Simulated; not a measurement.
# All-electron card of Na₂S

```xyz
6
Lattice="4.4269 0.0000 0.0000 -2.2135 3.8338 0.0000 0.0000 0.0000 5.8150" Properties=species:S:1:pos:R:3 pbc="T T T"
Na    0.0000    0.0000    0.0000
Na    0.0000    0.0000    2.9075
Na    0.0000    2.5559    4.3613
Na    2.2135    1.2779    1.4538
S     0.0000    2.5559    1.4538
S     2.2135    1.2779    4.3613
```

Atoms are numbered in the order listed.

The cell comes from COD entry 2106221, which wasn't checked; take it as a given geometry.

Methods: DFT, PBE, all-electron LAPW, scalar-relativistic; DFT, PBE, PAW with the program's default frozen-core files, scalar-relativistic; DFT, PBE, all-electron PAW with datasets made for the crystal, scalar-relativistic.

For LAPW: a Γ-centred 7×7×5 k mesh, Fermi–Dirac smearing of 0.03 eV, basis error target 0.5 meV/atom, no spin polarisation. PAW takes a cutoff of 420 eV at this cell. The crystal-made all-electron datasets (AE datasets) take a cutoff of 220 eV at this cell. The runs share mesh, smearing and spin set-up. Values come from LAPW unless marked.

```json
{
  "Pressure at this cell": "106.5 kbar",
  "Löwdin charges (with 0.18 e of the cell spilling out of the atomic basis, so their sizes and signs hang on that basis)": "Na1 0.64, Na3 0.64, S5 -1.18 e",
  "Stress xx, yy, zz (compression positive)": "10.86, 10.86, 10.21 GPa",
  "Bader charges (from the PAW run)": "Na1 +0.79, Na3 +0.78, S5 -1.58 e",
  "Volume per atom": "16.45 Å³"
}
```

(1) Field gradients Vzz (crystal-made datasets): what does the calculation give?

(2) Predict this quantity. Band gap.

## Answers

(1) Na1 0.89 (η = 0.00), Na3 0.70 (η = 0.00), S5 -1.95 (η = 0.00) in 10²¹ V/m².

(2) 2.48 eV, direct at Γ.

Cost: 3 timed runs behind this (inputs of 6 atoms) needed 17 to 31 s of wall time each, on 2 threads (processor not recorded). The program was a development build.
